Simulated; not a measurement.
**LaMg: the effect of functional**

LaMg:

```xyz
2
Lattice="3.9650 0.0000 0.0000 0.0000 3.9650 0.0000 0.0000 0.0000 3.9650" Properties=species:S:1:pos:R:3 pbc="T T T"
La    1.9825    1.9825    1.9825
Mg    0.0000    0.0000    0.0000
```

Alike in all runs:

* Program: an electronic-structure code
* Task: band structure
* Potentials or basis: all-electron LAPW, scalar-relativistic
* Cutoff: 118 eV (chosen from the basis error)
* Basis error allowed: 0.001 eV/atom
* k mesh: 7 × 7 × 7
* Occupations: fermi-dirac, width 0.05 eV
* Spin: no spin polarisation

```csv
functional,pressure (GPa)
PBEsol,?
LDA,-2.5
r2SCAN,0.6
```

Q: What does the run with functional PBEsol give?

A: Pressure -1.2 GPa.

Timing: 3 timed runs behind this (inputs of 2 atoms) needed 12 to 21 s of wall time each, on 2 threads of Intel Xeon at 2.5 GHz (Skylake/Cascade Lake). The hosts were shared with other jobs. The program was a development build.
